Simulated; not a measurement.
# MnIr: frozen-core PAW against all-electron methods

```
CELL_PARAMETERS angstrom
2.72590 0.00000 0.00000
0.00000 2.72590 0.00000
0.00000 0.00000 3.64300
ATOMIC_POSITIONS crystal
Mn 0.50000 0.50000 0.50000
Ir 0.00000 0.00000 0.00000
```

Atoms are numbered in the order listed.

The cell comes from COD entry 1537920, which wasn't checked; take it as a given geometry.

The magnetic state is the one reached from the start moments; no search over orders was made, so it needn't be the ground state.

Spin–orbit coupling is left out, though it moves levels of the heavy atoms by tenths of an eV or more.

Levels of theory: DFT, PBE, PAW with the program's default frozen-core files, scalar-relativistic; DFT, PBE, all-electron PAW with datasets made for the crystal, scalar-relativistic; DFT, PBE, all-electron LAPW, scalar-relativistic.

For PAW: a Γ-centred 13×13×10 k mesh, Fermi–Dirac smearing of 0.05 eV, cutoff 420 eV, spin-polarised from start moments Mn1 4 μB. The crystal-made all-electron datasets (AE datasets) take a cutoff of 300 eV at this cell. LAPW targets a basis error of 0.25 meV/atom. The runs share mesh, smearing and spin set-up. Plane-wave (PAW) pressures include the program's estimate of the Pulay term.

Stress and pressure are positive in compression.

Spin–orbit coupling is left out, which moves gradients at and beside heavy atoms by some per cent and at worst by a factor of two.

In a metal, gradients converge slowly with the k mesh: the values move by tens of per cent from one mesh to another, at times in sign, so only the comparison on one mesh counts.

Levels count from the Fermi level.

```json
{"quantity": "pressure (GPa)", "PAW": "-10.37", "AE datasets": "-10.42", "LAPW": "-10.42"}
{"quantity": "stress xx (GPa)", "PAW": "-12.64", "AE datasets": "-12.71", "LAPW": "-12.71"}
{"quantity": "stress zz (GPa)", "PAW": "-5.83", "AE datasets": "-5.84", "LAPW": "-5.85"}
{"quantity": "moment of the cell (μB)", "PAW": "1.563", "AE datasets": "1.555", "LAPW": "1.555"}
{"quantity": "highest filled spin-up level at Z (eV)", "PAW": "-0.593", "AE datasets": "-0.603", "LAPW": "-0.603"}
{"quantity": "lowest empty spin-up level at Z (eV)", "PAW": "0.315", "AE datasets": "0.316", "LAPW": "0.316"}
{"quantity": "highest filled spin-up level at X (eV)", "PAW": "-0.571", "AE datasets": "-0.570", "LAPW": "-0.570"}
{"quantity": "lowest empty spin-up level at X (eV)", "PAW": "1.488", "AE datasets": "1.495", "LAPW": "1.495"}
{"quantity": "largest principal field gradient Vzz at Ir2 (10²¹ V/m²)", "PAW": "5.41", "AE datasets": "5.22", "LAPW": "–"}
```

PAW's pressure differs from the LAPW value by +0.05 GPa.

Cost: 3 timed runs behind this (inputs of 2 atoms) needed 70 s to 4.8 min of wall time each, on one thread of Arm Neoverse V1. Launch command: `dft run input.yaml --threads 1 --pin off --max-ram 3072MiB --backend cpu --events-out ev --progress --plain --runs-dir out`. The hosts were shared with other jobs. The program was a development build.
